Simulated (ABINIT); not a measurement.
A calculation with ABINIT 10.8.3 (patched build) of ScAl (native input, structure from a POSCAR):

Contents of run.abi:

```
# Pseudopotentials
pp_dirpath "./"
pseudos "Sc.GGA_PBE-JTH.xml, Al.GGA_PBE-JTH.xml"

# Structure
structure "poscar:POSCAR"
natom 2

# Plane-wave basis
ecut 15.0
pawecutdg 30.0

# k points
kptopt 1
ngkpt 8 8 8
nshiftk 1
shiftk 0.0 0.0 0.0

# Exchange and correlation
ixc 11

# Bands and occupations
nband 11
occopt 3
tsmear 0.00183747

# SCF cycle
nstep 100
tolvrs 1.0e-9

# Output
iomode 3
prtwf 0
prtden 0
prteig 0
prtebands 0
enunit 1
```

POSCAR

```
ScAl
1.0
    3.3703489700      0.0000000000      0.0000000000
    0.0000000000      3.3703489700      0.0000000000
    0.0000000000      0.0000000000      3.3703489700
Sc Al
1 1
Direct
    0.5000000000      0.5000000000      0.5000000000  Sc
    0.0000000000      0.0000000000      0.0000000000  Al
```

Potentials or basis: JTH PAW PBE v2.0.

The run is started by

```bash
$ abinit run.abi > log 2>&1
```

The cell comes from a database or a generator and needn't be the stable form of this composition.

**Question.** Write the same calculation in another form: ASE script, structure from a P1 CIF.

**Answer.** As run:

run.py

```python
import json, os
import numpy as np
from ase.units import GPa
from ase.calculators.abinit import Abinit, AbinitProfile
from ase.io import read

atoms = read('ScAl.cif')

profile = AbinitProfile(command='abinit', pp_paths=[os.path.abspath('pseudos')])
params = dict(
    pps='pawxml', xc='PBE',
    ecut=408.1708,
    pawecutdg=816.3416,
    kptopt=1,
    ngkpt=[8, 8, 8],
    nshiftk=1,
    shiftk=[0.0, 0.0, 0.0],
    ixc=11,
    nband=11,
    occopt=3,
    tsmear=0.05,
    nstep=100,
    tolvrs=1e-09,
    prtwf=0,
    prtden=0,
)

atoms.calc = Abinit(profile=profile, directory='run', **params)
energy = atoms.get_potential_energy()
forces = atoms.get_forces()
stress = atoms.get_stress()
print(f'energy {energy:.6f} eV')
print('forces (eV/A)')
print(np.round(forces, 5))
print('stress (GPa, Voigt, tension positive)', np.round(stress / GPa, 4))
json.dump(dict(energy=energy, forces=forces.tolist(), stress=stress.tolist(), cell=atoms.cell.tolist(), frac=atoms.get_scaled_positions(wrap=False).tolist()), open('results.json', 'w'))
```

File ScAl.cif:

```cif
data_ScAl
_cell_length_a 3.37034897
_cell_length_b 3.37034897
_cell_length_c 3.37034897
_cell_angle_alpha 90.00000000
_cell_angle_beta 90.00000000
_cell_angle_gamma 90.00000000
_space_group_name_H-M_alt 'P1'
_space_group_name_Hall 'P 1'
_space_group_IT_number 1
loop_
_space_group_symop_operation_xyz
'x,y,z'
loop_
_atom_site_label
_atom_site_type_symbol
_atom_site_symmetry_multiplicity
_atom_site_Wyckoff_symbol
_atom_site_fract_x
_atom_site_fract_y
_atom_site_fract_z
_atom_site_occupancy
Sc1 Sc 1 a 0.5000000000 0.5000000000 0.5000000000 1
Al1 Al 1 a 0.0000000000 0.0000000000 0.0000000000 1
```

Potentials or basis: JTH PAW PBE v2.0.

Command:

```console
$ python run.py
```

Both were run:

|  | native input, structure from a POSCAR | ASE script, structure from a P1 CIF |
| --- | --- | --- |
| Pressure | 0.5 GPa | 0.5 GPa |
| Band gap on the k mesh | none (metal or under the smearing width) | none (metal or under the smearing width) |
| Valence electrons inside the program's atomic spheres | Sc 9.20; Al 0.77 | Sc 9.20; Al 0.77 |

Keys that steer only the numerical path or the files written may differ.

Timing: of two timed runs behind this (PBE single point; inputs of 2 atoms), the shorter took 7.8 s of wall time and the longer 8.4 s, on one thread of Arm Neoverse V2. The hosts were shared with other jobs, which can slow a run.
